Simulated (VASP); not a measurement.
Crystal: Ti3In.

```xyz
4
Lattice="0.0000 3.3211 3.3211 3.3211 0.0000 3.3211 3.3211 3.3211 0.0000" Properties=species:S:1:pos:R:3 pbc="T T T"
In    3.3211    3.3211    3.3211
Ti    1.6605    1.6605    1.6605
Ti    0.0000    0.0000    0.0000
Ti    4.9816    4.9816    4.9816
```

The cell comes from a database or a generator and needn't be the stable form of this composition.

* Program: VASP 6.6.1
* Task: single point
* Functional: PBEsol
* Potentials or basis: VASP PAW PBE potentials, release 64 (In_d, Ti_sv)
* Cutoff: 520 eV
* k mesh: 7 × 7 × 7
* Occupations: fermi-dirac, width 0.05 eV
* Spin: no spin polarisation

On this cell: pressure -5.4 GPa; largest force zero by symmetry; band gap on the k mesh none (metal or under the smearing width).

The same run follows on a disturbed copy (atoms moved at random, drawn with an rms of 0.05 Å):

```
In Ti
1.0
     0.00000    3.32106    3.32106
     3.32106    0.00000    3.32106
     3.32106    3.32106    0.00000
In Ti
1 3
Direct
  0.50092 0.50470 0.50682
  0.25136 0.25332 0.25023
  0.99429 0.01234 0.00721
  0.74126 0.75929 0.74617
```

Problem. What changes?

Solution. The energy (extrapolated to zero smearing) moves by +4.3 meV/atom; pressure -5.3 GPa; largest force 0.381 eV/Å; band gap on the k mesh none (metal or under the smearing width).

Forces in eV/Å, atoms in the order of the input:
```
In  -0.166 -0.334 -0.078
Ti   0.169  0.079  0.018
Ti  -0.152 -0.054 -0.038
Ti   0.149  0.309  0.097
```

Stress tensor (GPa, compression positive):
```
-5.27  0.24  0.60
 0.24 -5.29 -0.04
 0.60 -0.04 -5.24
```

Caveats: the PAW data sets were made with another functional, which shifts forces and pressure a little.

Time and hardware: of two timed runs behind this (PBEsol single point; inputs of 4 atoms), the shorter took 35 s of wall time and the longer 5.3 min, on one MPI rank of Intel Xeon 6975P-C (Granite Rapids). Launch command: `mpirun -np 1 vasp_std > vasp.out`. The hosts were shared, so the times are rough.
